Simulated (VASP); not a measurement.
Set up this calculation in VASP 6.6.1, as the native input.

| Item | Value |
| --- | --- |
| Task | single point |
| Functional | PBE |
| Potentials or basis | VASP PAW PBE potentials, release 64 (Ta_pv, C) |
| Cutoff | 520 eV |
| k mesh | 9 × 9 × 1 |
| Occupations | gaussian, width 0.1 eV |
| Spin | no spin polarisation |
| Dipole correction | yes |
| Further INCAR settings | ALGO = Fast; EDIFF = 1e-07; NBANDS = 35 |

The structure of Ta2C lies in POSCAR:

```
Ta2C
1.0
    3.1216111251      0.0000000000      0.0000000000
   -1.5608055626      2.7033945351      0.0000000000
    0.0000000000      0.0000000000     24.4710665523
Ta C
4 2
Direct
    0.6666666667      0.3333333333      0.3473489797
    0.3333333333      0.6666666667      0.4498969560
    0.6666666667      0.3333333333      0.5519975936
    0.3333333333      0.6666666667      0.6523994312
    0.0000000000      0.0000000000      0.3986229679
    0.0000000000      0.0000000000      0.6028418046
```

The cell isn't the ideal one: clean slab, lower half held.

The input as run:

INCAR

```
PREC = Accurate
ENCUT = 520
EDIFF = 1E-7
ISMEAR = 0
SIGMA = 0.1
LREAL = F
LASPH = T
NELM = 100
ALGO = Fast
ISIF = 2
LWAVE = F
LCHARG = T
LDIPOL = T
IDIPOL = 3
DIPOL = 0.5 0.5 0.501
GGA = PE
LELF = T
LVHAR = T
LVACPOTAV = T
NBANDS = 35
```

KPOINTS

```
Automatic mesh
0
Gamma
  9 9 1
```

Potentials or basis: VASP PAW PBE potentials, release 64 (Ta_pv, C).

Launch:

```bash
$ cat potpaw_PBE.64/Ta_pv/POTCAR potpaw_PBE.64/C/POTCAR > POTCAR
$ mpirun -np 1 vasp_std > vasp.out
```

It gave:

```json
{
 "Largest force": "0.698 eV/Å",
 "Band gap on the k mesh": "none (metal or under the smearing width)",
 "Work function of the upper face": "4.77 eV",
 "Work function of the lower face": "4.78 eV"
}
```

Wall time 2.5 min on 1 thread of Intel(R) Xeon(R) Platinum 8375C CPU @ 2.90GHz (Ice Lake) (shared host), peak memory 0.35 GiB.
